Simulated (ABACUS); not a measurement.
# TiS2 (P-3m1) in ABACUS: convergence with k mesh

Aim: find how far k mesh must go before the results for TiS2 settle, at PBE. This setting moves, with any that are tied to it; all else stays.

Program: ABACUS 3.10.1. These are calculated values, not measurements. Logs are shortened: lines on timing, memory, paths and dates and some standing lists are left out, and cuts for length are marked.

## Step 1: The structure

Symmetry: P-3m1, No. 164, trigonal system. The conventional cell has a = 3.412 Å, b = 3.412 Å, c = 5.695 Å, α = 90.00°, β = 90.00°, γ = 120.00°. Ti (site symmetry -3m) has 6 S at 2.43 Å as nearest neighbours. Around S (site symmetry 3m) lie 3 Ti at 2.43 Å.

## Step 2: With k mesh 1 × 1 × 1

Input file INPUT:

```
INPUT_PARAMETERS
suffix              TiS2
calculation         scf
basis_type          lcao
pseudo_dir          ./
orbital_dir         ./
symmetry            1
dft_functional      pbe
ecutwfc             100
pseudo_rcut         7
nspin               1
nbands              16
ks_solver           genelpa
smearing_method     gauss
smearing_sigma      0.00734986
scf_thr             1e-07
scf_nmax            100
mixing_type         broyden
mixing_beta         0.7
cal_force           1
cal_stress          1
out_mul             1
```

Input file STRU:

```
ATOMIC_SPECIES
Ti 47.8670 Ti.upf
S 32.0600 S.upf

NUMERICAL_ORBITAL
Ti_confined-atom_7au_3s2p2d1f.orb
S_confined-atom_7au_2s2p1d.orb

LATTICE_CONSTANT
1.8897261246

LATTICE_VECTORS
3.4120000000 0.0000000000 0.0000000000
-1.7060000000 2.9548786777 0.0000000000
0.0000000000 0.0000000000 5.6950000000

ATOMIC_POSITIONS
Direct

Ti
0.0
1
0.0000000000 0.0000000000 0.0000000000 1 1 1

S
0.0
2
0.6666666667 0.3333333333 0.7500000000 1 1 1
0.3333333333 0.6666666667 0.2500000000 1 1 1
```

Input file KPT:

```
K_POINTS
0
Gamma
1 1 1 0 0 0
```

Potentials or basis: PseudoDojo NC SR 0.4.1 PBE standard, DZP LCAO (the cutoffs set its grid).

Run with:

```bash
$ OMP_NUM_THREADS=1 mpirun -np 4 abacus > log
```

It took 17 s on 4 MPI ranks of Intel Xeon 6975P-C (Granite Rapids), shared host; peak memory 0.44 GiB.

Results:

| Quantity | Value |
| --- | --- |
| Free energy | -2208.3742 eV |
| Pressure | 38.9 GPa |
| Largest force | 4.018 eV/Å |
| Mulliken charges | Ti +0.82; S -0.41 e |

## Step 3: With k mesh 2 × 2 × 1

INPUT is that of step 2.

STRU is that of step 2.

Input file KPT:

```
K_POINTS
0
Gamma
2 2 1 0 0 0
```

Potentials or basis: PseudoDojo NC SR 0.4.1 PBE standard, DZP LCAO (the cutoffs set its grid).

Run with:

```bash
$ OMP_NUM_THREADS=1 mpirun -np 4 abacus > log
```

Wall time 8.8 s (4 MPI ranks of Intel Xeon 6975P-C (Granite Rapids), shared host); peak memory 0.44 GiB.

Results:

```yaml
Free_energy: -2218.2817 eV
Pressure: 5.0 GPa
Largest_force: 0.144 eV/Å
Mulliken_charges: Ti +0.67; S -0.34 e
```

## Step 4: With k mesh 3 × 3 × 2

INPUT is that of step 3.

STRU is that of step 3.

Input file KPT:

```
K_POINTS
0
Gamma
3 3 2 0 0 0
```

Run with:

```bash
$ OMP_NUM_THREADS=1 mpirun -np 4 abacus > log
```

It took 8.2 s on 4 MPI ranks of Intel Xeon 6975P-C (Granite Rapids), shared host; peak memory 0.44 GiB.

Results:

```yaml
Free_energy: -2219.1458 eV
Pressure: 3.0 GPa
Largest_force: 0.120 eV/Å
Mulliken_charges: Ti +0.78; S -0.39 e
```

## Step 5: With k mesh 4 × 4 × 2

INPUT is that of step 4.

STRU is that of step 4.

Input file KPT:

```
K_POINTS
0
Gamma
4 4 2 0 0 0
```

Run with:

```bash
$ OMP_NUM_THREADS=1 mpirun -np 4 abacus > log
```

Run time: 8.6 s. Hardware: 4 MPI ranks of Intel Xeon 6975P-C (Granite Rapids), shared host; peak memory 0.44 GiB.

What came out:

```yaml
Free_energy: -2219.3384 eV
Pressure: 1.8 GPa
Largest_force: 0.062 eV/Å
Band_gap_on_the_k_mesh: none (metal or under the smearing width)
Mulliken_charges: Ti +0.74; S -0.37 e
```

## Step 6: With k mesh 6 × 6 × 4

INPUT is that of step 5.

STRU is that of step 5.

Input file KPT:

```
K_POINTS
0
Gamma
6 6 4 0 0 0
```

Potentials or basis: PseudoDojo NC SR 0.4.1 PBE standard, DZP LCAO (the cutoffs set its grid).

Run with:

```bash
$ OMP_NUM_THREADS=1 mpirun -np 4 abacus > log
```

It took 8.7 s on 4 MPI ranks of Intel Xeon 6975P-C (Granite Rapids), shared host; peak memory 0.44 GiB.

It converged, with:

| Quantity | Value |
| --- | --- |
| Free energy | -2219.4391 eV |
| Pressure | 1.6 GPa |
| Band gap on the k mesh | none (metal or under the smearing width) |
| Mulliken charges | Ti +0.74; S -0.37 e |

## Step 7: With k mesh 7 × 7 × 4

INPUT is that of step 6.

STRU is that of step 6.

Input file KPT:

```
K_POINTS
0
Gamma
7 7 4 0 0 0
```

Run with:

```bash
$ OMP_NUM_THREADS=1 mpirun -np 4 abacus > log
```

It took 8.7 s on 4 MPI ranks of Intel Xeon 6975P-C (Granite Rapids), shared host; peak memory 0.44 GiB.

Results (log left out):

- Free energy: -2219.4508 eV
- Pressure: 1.5 GPa
- Largest force: 0.005 eV/Å
- Band gap on the k mesh: none (metal or under the smearing width)
- Mulliken charges: Ti +0.75; S -0.37 e

## Step 8: With k mesh 8 × 8 × 5

INPUT is that of step 7.

STRU is that of step 7.

Input file KPT:

```
K_POINTS
0
Gamma
8 8 5 0 0 0
```

Run with:

```bash
$ OMP_NUM_THREADS=1 mpirun -np 4 abacus > log
```

Wall time 9.9 s (4 MPI ranks of Intel Xeon 6975P-C (Granite Rapids), shared host); peak memory 0.44 GiB.

It converged, with:

| Quantity | Value |
| --- | --- |
| Free energy | -2219.4575 eV |
| Pressure | 1.5 GPa |
| Largest force | 0.006 eV/Å |
| Band gap on the k mesh | none (metal or under the smearing width) |
| Mulliken charges | Ti +0.74; S -0.37 e |

## Step 9: With k mesh 10 × 10 × 6

INPUT is that of step 8.

STRU is that of step 8.

Input file KPT:

```
K_POINTS
0
Gamma
10 10 6 0 0 0
```

Potentials or basis: PseudoDojo NC SR 0.4.1 PBE standard, DZP LCAO (the cutoffs set its grid).

Run with:

```bash
$ OMP_NUM_THREADS=1 mpirun -np 4 abacus > log
```

Run time: 9.3 s. Hardware: 4 MPI ranks of Intel Xeon 6975P-C (Granite Rapids), shared host; peak memory 0.44 GiB.

It converged, with:

* Free energy: -2219.4618 eV
* Pressure: 1.5 GPa
* Largest force: 0.009 eV/Å
* Band gap on the k mesh: none (metal or under the smearing width)
* Mulliken charges: Ti +0.74; S -0.37 e

## Step 10: With k mesh 12 × 12 × 8

INPUT is that of step 9.

STRU is that of step 9.

Input file KPT:

```
K_POINTS
0
Gamma
12 12 8 0 0 0
```

Potentials or basis: PseudoDojo NC SR 0.4.1 PBE standard, DZP LCAO (the cutoffs set its grid).

Run with:

```bash
$ OMP_NUM_THREADS=1 mpirun -np 4 abacus > log
```

running log:

```text
ABACUS v3.10.1

               Atomic-orbital Based Ab-initio Computation at UStc

 ------------------------------------------------------------------------------------

 READING GENERAL INFORMATION
                           global_out_dir = OUT.TiS2/
                           global_in_card = INPUT
                               pseudo_dir = ./
[... 8 lines left out ...]

 READING ATOM TYPE 1
                               atom label = Ti
                      L=0, number of zeta = 3
                      L=1, number of zeta = 2
                      L=2, number of zeta = 2
                      L=3, number of zeta = 1
             number of atom for this type = 1

 READING ATOM TYPE 2
                               atom label = S
                      L=0, number of zeta = 2
                      L=1, number of zeta = 2
                      L=2, number of zeta = 1
             number of atom for this type = 2

                        TOTAL ATOM NUMBER = 3
DIRECT COORDINATES
    atom                   x                   y                   z     mag                  vx                  vy                  vz
taud_Ti1            0.0000000000        0.0000000000        0.0000000000  0.0000        0.0000000000        0.0000000000        0.0000000000
taud_S1            0.6666666667        0.3333333333        0.7500000000  0.0000        0.0000000000        0.0000000000        0.0000000000
taud_S2            0.3333333333        0.6666666667        0.2500000000  0.0000        0.0000000000        0.0000000000        0.0000000000

                          Volume (Bohr^3) = 387.471
                             Volume (A^3) = 57.4172

 Lattice vectors: (Cartesian coordinate: in unit of a_0)
               +3.412                  +0                  +0
               -1.706            +2.95488                  +0
                   +0                  +0              +5.695
 Reciprocal vectors: (Cartesian coordinate: in unit of 2 pi/a_0)
            +0.293083           +0.169212                  -0
                   -0           +0.338423                  -0
                   +0                  -0           +0.175593
 The esolver type has been set to : ksdft_lcao

                PAO radial cut off (Bohr) = 7

 Read in pseudopotential file is Ti.upf
                     pseudopotential type = NC
          exchange-correlation functional = PBE
                 nonlocal core correction = 1
                        valence electrons = 12
                                     lmax = 2
                           number of zeta = 4
                     number of projectors = 6
                           L of projector = 0
                           L of projector = 0
                           L of projector = 1
                           L of projector = 1
                           L of projector = 2
                           L of projector = 2
                PAO radial cut off (Bohr) = 7

 Read in pseudopotential file is S.upf
                     pseudopotential type = NC
          exchange-correlation functional = PBE
                 nonlocal core correction = 1
                        valence electrons = 6
[... 195 lines left out ...]
              searching radius is (Bohr)) = 17.4
         searching radius unit is (Bohr)) = 1.89
                         PeriodicBoundary = 1
                        Radius(unit:lat0) = 9.21
                                   glayer = [ 5, 5, 3 ]
                             glayer_minus = [ 4, 4, 2 ]

Find the coordinate range of the input atom(unit:lat0).
                                  min_tau = [ -20.5, -11.8, -11.4 ]
                                  max_tau = [ 22.2, 13.8, 15.7 ]
                                BoxNumber = [ 9, 9, 5 ]

 SETUP EXTENDED REAL SPACE GRID FOR GRID INTEGRATION
                          real space grid = [ 45, 45, 72 ]
                 big cell numbers in grid = [ 9, 9, 24 ]
             meshcell numbers in big cell = [ 5, 5, 3 ]
                        extended fft grid = [ 12, 12, 16 ]
                dimension of extened grid = [ 34, 34, 57 ]
                            UnitCellTotal = 75
              Atom number in sub-FFT-grid = 3
    Local orbitals number in sub-FFT-grid = 52
                                ParaV.nnr = 21804
                                 init_chg = atomic

 LCAO ALGORITHM --------------- ION=   1  ELEC=   1--------------------------------

 Density error is 0.0979814664859
----------------------------------------------------------
     Energy           Rydberg                 eV
----------------------------------------------------------
 E_KohnSham     -162.9573921850      -2217.1490649371
 E_Harris       -167.3662181344      -2277.1342193391
 E_Fermi        0.5723669435         7.7874517782
----------------------------------------------------------
[... 113 lines left out ...]
 Density error is 6.81613337962e-08
----------------------------------------------------------
     Energy           Rydberg                 eV
----------------------------------------------------------
 E_KohnSham     -163.1274462795      -2219.4627695904
 E_KS(sigma->0) -163.1273713228      -2219.4617497513
 E_Harris       -163.1274410697      -2219.4626987077
 E_band         -15.7448979013       -214.2203258858
 E_one_elec     -77.6599222005       -1056.6174481629
 E_Hartree      46.7617175868        636.2258074477
 E_xc           -30.1320170955       -409.9671247318
 E_Ewald        -102.0970746569      -1389.1019644652
 E_entropy(-TS) -0.0001499135        -0.0020396781
 E_descf        0.0000000000         0.0000000000
 E_exx          0.0000000000         0.0000000000
 E_Fermi        0.5760476475         7.8375303256
----------------------------------------------------------

 charge density convergence is achieved
 final etot is -2219.4627696 eV
 EFERMI = 7.8375303256 eV

 STATE ENERGY(eV) AND OCCUPATIONS    NSPIN == 1
 1/131 kpoint (Cartesian) = 0.0000 0.0000 0.0000 (1641 pws)
       1       -49.8227     0.00173611
       2       -26.0581     0.00173611
       3       -26.0161     0.00173611
       4       -26.0161     0.00173611
       5       -5.92250     0.00173611
       6       -4.24014     0.00173611
[... 8 lines left out ...]
      15        8.74940        0.00000
      16        11.3016        0.00000
[... 76 lines left out ...]
       3       -26.0440      0.0104167
       4       -26.0353      0.0104167
       5       -4.45012      0.0104167
       6       -4.07162      0.0104167
[... 8 lines left out ...]
      15        9.75707        0.00000
      16        11.5378        0.00000

[... levels at 125 further k points ...]

 correction force for each atom along direction 1 is 1.37621e-14
 correction force for each atom along direction 2 is -8.57185e-15
 correction force for each atom along direction 3 is 8.68204e-15
------------------------------------------------------------------------------------------
 TOTAL-FORCE (eV/Angstrom)
------------------------------------------------------------------------------------------
                       Ti1         0.0000000000         0.0000000000         0.0000000000
                        S1         0.0000000000         0.0000000000         0.0126861356
                        S2         0.0000000000         0.0000000000        -0.0126861356
------------------------------------------------------------------------------------------

----------------------------------------------------------------
 TOTAL-STRESS (KBAR)
----------------------------------------------------------------
        11.6235931457         0.0000000000         0.0000000000
        -0.0000000000        11.6235931458         0.0000000000
         0.0000000000         0.0000000000        21.5192250705
----------------------------------------------------------------
 TOTAL-PRESSURE: 14.922137 KBAR

 --------------------------------------------
 !FINAL_ETOT_IS -2219.4627695903636777 eV
 --------------------------------------------
```

stdout:

```text
ABACUS v3.10.1

               Atomic-orbital Based Ab-initio Computation at UStc

%%%%%%%%%%%%%%%%%%%%%%%%%%%%%%%%%%%%%%%%%%%%%%%%%%%%%%%%%%%%%%%%%%%%%%%%%%%%%%%%%%%%%%%%%%%%%%%%%%%%%%%%%
 Warning: the number of valence electrons in pseudopotential > 4 for Ti: [Ar] 3d2 4s2
[... 38 lines left out ...]
 TOTAL-STRESS (KBAR)
----------------------------------------------------------------
        11.6235931457         0.0000000000         0.0000000000
        -0.0000000000        11.6235931458         0.0000000000
         0.0000000000         0.0000000000        21.5192250705
----------------------------------------------------------------
 TOTAL-PRESSURE: 14.922137 KBAR
```

Wall time 12 s (4 MPI ranks of Intel Xeon 6975P-C (Granite Rapids), shared host); peak memory 0.48 GiB.

Results:

```yaml
Free_energy: -2219.4628 eV
Pressure: 1.5 GPa
Largest_force: 0.013 eV/Å
Band_gap_on_the_k_mesh: none (metal or under the smearing width)
Mulliken_charges: Ti +0.74; S -0.37 e
```

## Step 11: Summary

```
     k mesh  energy less the tightest run, at zero smearing (meV/atom)  pressure (GPa)  largest force (eV/Å)  SCF cycles  CPU time (s)
  1 × 1 × 1                                                    3707.79           38.89                 4.018          28            65
  2 × 2 × 1                                                     404.41            5.01                 0.144          14            35
  3 × 3 × 2                                                     108.29            2.97                 0.120          13            32
  4 × 4 × 2                                                      42.75            1.75                 0.062          13            34
  6 × 6 × 4                                                       8.25            1.58                 0.001          13            35
  7 × 7 × 4                                                       4.39            1.54                 0.005          13            35
  8 × 8 × 5                                                       2.05            1.50                 0.006          13            39
10 × 10 × 6                                                       0.44            1.49                 0.009          12            37
12 × 12 × 8                                                       0.00            1.49                 0.013          12            48
```

Against the tightest run, the energy stays within 1 meV/atom from 10 × 10 × 6 on; the pressure stays within 0.1 GPa from 6 × 6 × 4 on; the largest force stays within 0.005 eV/Å from 10 × 10 × 6 on. Meshes of other sizes hit other points, so gaps and Fermi surfaces needn't settle smoothly. The tightest run that finished is the yardstick and may itself not be fully converged.

Caveats: the atomic orbitals were generated for these runs and aren't a published set; the basis of atomic orbitals isn't converged, which shifts pressures, moduli and gaps.
